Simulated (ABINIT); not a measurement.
Li2O, 3 atoms in the cell. It takes space group Fm-3m (No. 225, cubic). The conventional cell has a = 4.654 Å, b = 4.654 Å, c = 4.654 Å, α = 90.00°, β = 90.00°, γ = 90.00°. O (site symmetry m-3m) is surrounded by 8 Li at 2.02 Å. Li (site symmetry -43m) is surrounded by 4 O at 2.02 Å. The cell comes from a database or a generator and needn't be the stable form of this composition.

| Quantity | Value |
| --- | --- |
| Program | ABINIT 10.8.3 (patched build) |
| Task | band structure |
| Functional | LDA |
| Potentials or basis | PseudoDojo NC SR LDA v0.4.1 standard |
| Cutoff | 1143 eV |
| k mesh | 10 × 10 × 10 |
| Occupations | fermi-dirac, width 0.05 eV |
| Spin | no spin polarisation |

Potentials or basis: PseudoDojo NC SR LDA v0.4.1 standard.

Command:

```console
$ abinit run.abi > log 2>&1
```

Hardware: 1 thread of Arm Neoverse V1, with other jobs on the host.

Task: Estimate the wall time of this run.

Result: Wall time 73 s on 1 thread of Arm Neoverse V1, on a shared host, peak memory 0.12 GiB. Counts: scf iterations 10, mpi ranks 1, k points 47, bands 10, plane waves 2227.
